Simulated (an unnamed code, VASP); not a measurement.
# Two plane-wave programs on AlGaN2

Contents of INCAR:

```
SYSTEM = AlGaN2
PREC = Accurate
ENCUT = 520
EDIFF = 1E-6
ISMEAR = 0
SIGMA = 0.02
LREAL = .FALSE.
LASPH = .TRUE.
NELM = 100
ALGO = Normal
ISIF = 2
LWAVE = .FALSE.
LCHARG = .FALSE.
GGA = PE
NBANDS = 21
```

Contents of KPOINTS:

```
Automatic mesh
0
G
  10 10 6
  0 0 0
```

POSCAR

```
AlGaN2
1.0
    3.1287218545      0.0000000000      0.0000000000
    0.0000000000      3.1287218545      0.0000000000
    0.0000000000      0.0000000000      4.4730752563
Al Ga N
1 1 2
Direct
    0.5000000000      0.5000000000      0.5000000000
    0.0000000000      0.0000000000      0.0000000000
    0.5000000000      0.0000000000      0.7478552171
    0.0000000000      0.5000000000      0.2521447829
```

Input for the unnamed code:

```yaml
crystal:
  lattice:
    - [3.1287218545, 0.0, 0.0]
    - [0.0, 3.1287218545, 0.0]
    - [0.0, 0.0, 4.4730752563]
  atoms:
    - { symbol: Al, position: [0.5, 0.5, 0.5] }
    - { symbol: Ga, position: [0.0, 0.0, 0.0] }
    - { symbol: "N", position: [0.5, 0.0, 0.7478552171] }
    - { symbol: "N", position: [0.0, 0.5, 0.2521447829] }
basis:
  ecutwfc: 420
kpoints:
  mp_grid: { grid: [10, 10, 6] }
hamiltonian:
  xc: pbe
scf:
  occupations: { method: gaussian, width: 0.02 }
output:
  forces: true
  stress: true
  eigenvalues: true
  populations: true
```

Alike in both runs: task single point; functional PBE; k mesh 10 × 10 × 6; occupations gaussian, width 0.02 eV; no spin polarisation.

|  | VASP | unnamed code |
| --- | --- | --- |
| version | VASP 6.6.1 | unnamed code |
| potentials or method | VASP PAW PBE potentials, release 64 (Al, Ga_d, N) | scalar-relativistic, plane waves, PAW |
| plane-wave cutoff (eV) | 520 | 420 |
| valence electrons in the cell | 26 | 26 |

VASP gave:

| Item | Value |
| --- | --- |
| gap on the k mesh at the Fermi level (eV) | 2.82 |
| least direct gap on the mesh (eV) | 2.82 |
| pressure (GPa) | 4.5 |
| largest component of the traceless stress (GPa) | 1.12 |
| rms of the force components (eV/Å) | 0.433 |

Q: Estimate the unnamed code's values.

A: gap on the k mesh at the Fermi level (eV): 2.81; least direct gap on the mesh (eV): 2.81; pressure (GPa): 4.7; largest component of the traceless stress (GPa): 1.11; rms of the force components (eV/Å): 0.426.

Atom by atom the forces differ by 0.007 eV/Å (rms over components). The functional is the same, so the differences come from potentials, cutoffs and numerics.

Caveats: forces of over 1 eV/Å show positions far from the minimum, so gaps and moduli don't describe the material at rest. A k mesh can miss the band edges.
